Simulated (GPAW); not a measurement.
Runs of GPAW 26.7.0 on MgO2. Symmetry: Pa-3, No. 205, cubic system. The conventional cell has a = 4.829 Å, b = 4.829 Å, c = 4.829 Å, α = 90.00°, β = 90.00°, γ = 90.00°. Around Mg (site symmetry -3) lie 6 O at 2.07 Å. Around O (site symmetry 3) lie 1 O at 1.50 Å. The cell is a database's computed one.

```tsv
task	level	potentials or basis	k mesh	cutoff (eV)	maxiter	mesh quality	gap on the mesh (eV)	V0 of scaled cells (Å³/atom)	B0 (GPa)
single point	PBE	GPAW PAW data sets (gpaw-data 1.2.1), pw	3 × 3 × 3	650	80	coarse	4.04	-	-
single point	TB-mBJ	GPAW PAW data sets for LDA (gpaw-data 1.2.1), pw	4 × 4 × 4	800	150	coarse	6.61	-	-
equation of state	PBE	GPAW PAW data sets (gpaw-data 1.2.1), pw	6 × 6 × 6	800	150	not flagged	-	9.75	139
equation of state	revPBE+D3(BJ)	the program's PAW data sets (release 1.2.1) made for this functional, pw	4 × 4 × 4	800	150	coarse	-	9.58	143
equation of state	PBEsol	PAW data sets generated in the run's folder for this functional, pw	4 × 4 × 4	800	150	coarse	-	(b)	(a)
```

Alike in all rows: no spin polarisation; cell as given; smearing fermi-dirac 0.05 eV.

**Question.** Estimate the missing entries.

**Answer.** (a) 150; (b) 9.45.

Caveats: some runs use coarse meshes; the cell was scaled at fixed shape and fractional positions, which overstates the stiffness of a crystal with free parameters, most of all of layers and chains (some runs); the cutoff is short for stress and forces, so pressures can be off by a GPa or more (some runs); an odd mesh through Γ misses points on the zone boundary, where band edges often lie (some runs); a model potential gives levels but no total energy (some runs); the PAW data sets were made with another functional, which shifts forces and pressure a little (some runs).

Wall times with 12 atoms in the input: PBE single point, 41 s; TB-mBJ single point, 8.3 min; PBEsol equation of state, 10 min; revPBE+D3(BJ) equation of state, 11 min; PBE equation of state, 31 min. They ran on one thread of Arm Neoverse V2. Each time covers all that its run computed. The hosts were shared with other jobs.
